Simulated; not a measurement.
**TaTiAlO6, one structure, two calculations**

Cell: a Materials Project structure (computed, not necessarily an observed phase), atoms as given.

```cif
data_TaTiAlO6
_symmetry_space_group_name_H-M 'P4_2nm'
_symmetry_Int_Tables_number 102
_cell_length_a 4.6268
_cell_length_b 4.6268
_cell_length_c 8.9343
_cell_angle_alpha 90.000
_cell_angle_beta 90.000
_cell_angle_gamma 90.000
loop_
_atom_site_label
_atom_site_type_symbol
_atom_site_symmetry_multiplicity
_atom_site_Wyckoff_symbol
_atom_site_fract_x
_atom_site_fract_y
_atom_site_fract_z
Ti Ti 2 a 0.5000 0.5000 0.4981
Ta Ta 2 a 0.5000 0.5000 0.8333
Al Al 2 a 0.5000 0.5000 0.1673
O7 O 4 c 0.2006 0.7994 0.1661
O8 O 4 c 0.1951 0.8049 0.5047
O9 O 4 c 0.1915 0.8085 0.8298
```

One atom of each set is listed.

First run. Method: Kohn–Sham DFT, PBE, plane waves and PAW, scalar-relativistic, 420 eV cutoff, Γ-centred 5×5×3 k-points, Fermi–Dirac smearing 0.02 eV.

```tsv
site	V_zz (10²¹ V/m²)	η
Ti	-1.86	0.74
Ta	-15.96	0.42
Al	0.74	0.46
O7	3.69	0.91
O8	-3.03	0.96
O9	-3.04	0.47
```

Second run. The same atoms and settings, except that the cutoff is 300 eV.

Problem. Given the first result, estimate the second.

Solution. 

```
site    V_zz     η  change of V_zz
  Ti   -1.80  0.67           +0.06
  Ta  -16.03  0.40           -0.07
  Al    0.74  0.47            0.00
  O7    3.51  0.90           -0.18
  O8   -2.85  0.98           +0.18
  O9   -2.86  0.41           +0.18
```

The largest change of V_zz is on O9, from -3.04 to -2.86. In per cent, |V_zz| changes by -3 on Ti, 0 on Ta, 0 on Al, -6 to -5 on O (all sites that start above 0.5).

Without spin–orbit coupling the gradients at and beside Ta can be off by some per cent, at some sites by more. With these PAW files V_zz is typically within 2 to 3 % of all-electron values, but misses above 10 % occur on Ta.

Time and hardware: of two timed runs behind this (inputs of 18 atoms), the shorter took 21 s of wall time and the longer 33 s, on one thread of Arm Neoverse V1. Launch command: `dft run input.yaml --threads 1 --pin off --max-ram 2560MiB --backend cpu --events-out ev --progress --plain --runs-dir out`. The hosts were shared, so the times are rough. The program was a development build.
